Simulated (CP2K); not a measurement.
Runs of CP2K 2026.2 on K2Se. It takes space group Fm-3m (No. 225, cubic). Conventional cell: a = 7.676 Å, b = 7.676 Å, c = 7.676 Å, α = 90.00°, β = 90.00°, γ = 90.00°. Se (site symmetry m-3m) has 8 K at 3.32 Å as nearest neighbours. Around K (site symmetry -43m) lie 4 Se at 3.32 Å. 

| level | potentials or basis | smearing | EPS_DEFAULT | NGRIDS | bands added on the path | CUTOFF of the grids | gap on the mesh (eV) | pressure (GPa) |
| --- | --- | --- | --- | --- | --- | --- | --- | --- |
| LDA | GTH_POTENTIALS Se GTH-PADE-q6, K GTH-PADE-q9; TZVP-MOLOPT-PBE-GTH basis | fermi-dirac 0.05 eV | 1.0E-9 | 5 | 2 | 450 Ry | 1.87 | -1.6 |
| TB-mBJ | POTENTIAL_UZH Se GTH-PBE-q6, K GTH-PBE-q9; TZVP-MOLOPT-PBE-GTH basis | fermi-dirac 0.01 eV | 1.0E-10 | 5 | 6 | 675 Ry | 2.75 | - |
| PBEsol | POTENTIAL_UZH Se GTH-PBE-q6, K GTH-PBE-q9; TZVP-MOLOPT-PBE-GTH basis | fermi-dirac 0.05 eV | 1.0E-9 | 4 | 6 | 450 Ry | 2.00 | (a) |
| r2SCAN | POTENTIAL_UZH Se GTH-SCAN-q6, K GTH-SCAN-q9; TZVP-MOLOPT-SCAN-GTH basis | fermi-dirac 0.1 eV | 1.0E-9 | 5 | 2 | 675 Ry | 2.49 | (b) |

Alike in all rows: task band structure; no spin polarisation; cell as given; k mesh 6 × 6 × 6.

Problem. Fill in the values left out.

Solution. (a) -0.2; (b) 0.1.

Caveats: the basis of atomic orbitals isn't converged, which shifts pressures, moduli and gaps; the potentials were made for another functional, which shifts forces and pressure (some runs); this is a model potential without an energy functional, so only levels have meaning (some runs).

A k mesh can miss the band edges, and the runs leave out spin-orbit coupling on Se.

Wall times with 3 atoms in the input: LDA band structure, 37 s; PBEsol band structure, 48 s; r2SCAN band structure, 91 s; TB-mBJ band structure, 2.3 min. They ran on one thread of Arm Neoverse V1. Launch command: `OMP_NUM_THREADS=1 cp2k.psmp -i k2se_bands.inp -o k2se_bands.out`. This isn't a like-for-like benchmark. The hosts were shared with other jobs, which can slow a run.
